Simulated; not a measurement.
Take a crystal in which Ca has been replaced by Sr on all its sites, with the cell rescaled by a rough guess (in some cases also distorted within its space group) and nothing relaxed:

```yaml
crystal:
  lattice:
    - [4.34756, 0.00000, 0.00000]
    - [-2.17378, 3.76509, 0.00000]
    - [0.00000, 0.00000, 4.39357]
  atoms:
    - { symbol: Sr, position: [0.00000, 0.00000, 0.00000] }
    - { symbol: Ga, position: [0.33333, 0.66667, 0.50000] }
    - { symbol: Ga, position: [0.66667, 0.33333, 0.50000] }
```

Theory: DFT PBEsol, scalar-relativistic, plane waves, PAW.

Plane waves to 420 eV, a k mesh through Γ of 12×12×10 on the computed 3-atom cell and Gaussian smearing (0.10 eV); no spin polarisation.

Will this cell want to expand or contract, and how hard?

The pressure is 1.2 GPa (positive in compression), so the cell would expand.

Is it a metal on this mesh?

Yes, a band crosses the Fermi level.

What is its energy against the elements in their standard states?

-0.500 eV/atom at this unrelaxed geometry, with the elements in the same functional.

Timing: 3 timed runs behind this took 3.4 to 4.8 s of wall time each, on 1 to 4 threads (processor not recorded). For example: PBEsol single point, 4.8 s on one thread. The program was a development build.
